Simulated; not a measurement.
# SiO2 (C222_1) under several functionals

Plane-wave DFT with scalar-relativistic PAW potentials. The same structure was relaxed (cell and atoms, symmetry kept) in separate runs at each level. This form isn't the usual stable structure of the compound. No spin polarisation.

Q: How do the levels LDA, PBE, r2SCAN compare?

A:
```csv
level,cutoff (eV),k mesh,V (Å³/atom),a (Å),b (Å),c (Å),gap (eV)
LDA,420,6×4×6,14.609,4.897,8.805,8.132,5.55
r2SCAN,500,6×4×6,14.849,4.928,8.817,8.202,6.34
PBE,420,6×4×6,15.726,5.047,8.898,8.404,5.51
```

The usual order of volumes, LDA < PBE, holds here (14.609, 15.726 Å³/atom). As a rule LDA overbinds; PBE's gradient term for exchange weakens bonds. r2SCAN lies 5.6 % under PBE in volume. Each gap belongs to its own cell, so it mixes the functional's effect with that of the volume; gaps are the least found on the k mesh or on a band path.

Cost: 3 timed runs behind this (inputs of 12 atoms) needed 41 s to 8.7 min of wall time each, on 2 threads of various AMD EPYC, Arm Neoverse and Intel Xeon processors. The hosts were shared, and the program was a development build.
